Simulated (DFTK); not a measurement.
The system is CrB2.

```
CELL_PARAMETERS angstrom
2.97000 0.00000 0.00000
-1.48500 2.57210 0.00000
0.00000 0.00000 3.07000
ATOMIC_POSITIONS crystal
Cr 0.00000 0.00000 0.00000
B 0.66667 0.33333 0.50000
B 0.33333 0.66667 0.50000
```

Base run:

* Program: DFTK 0.8.2
* Functional: PBE
* Potentials or basis: in-house norm-conserving set (PBE, scalar relativistic)
* Cutoff: 1279 eV
* k mesh: 10 × 10 × 9
* Occupations: fermi-dirac, width 0.05 eV
* Spin: collinear spin, ferromagnetic start
* Starting moments: [3.0, 0.0, 0.0] μB

Its results: band gap on the k mesh none (metal or under the smearing width); pressure -4.6 GPa; net moment 1.21 μB per cell; site moments Cr +1.23; B -0.01 μB.

Problem. The run is repeated on the same cell with these changes: potentials or basis from in-house norm-conserving set (PBE, scalar relativistic) to dojo.nc.sr.pbe.v0_5.standard.upf (PBE). What comes out?

Solution. Band gap on the k mesh none (metal or under the smearing width); pressure -1.7 GPa; net moment 1.57 μB per cell; site moments Cr +1.62; B -0.03 μB.

Caveats: a cell with one magnetic atom can't hold antiferromagnetic order, which such compounds often take.

Two timed runs behind this (PBE single point; inputs of 3 atoms) needed 4.1 min of wall time each, on one thread of Intel Xeon 6975P-C (Granite Rapids). Launch command: `julia --threads=1 run.jl`. The hosts were shared with other jobs, which can slow a run.
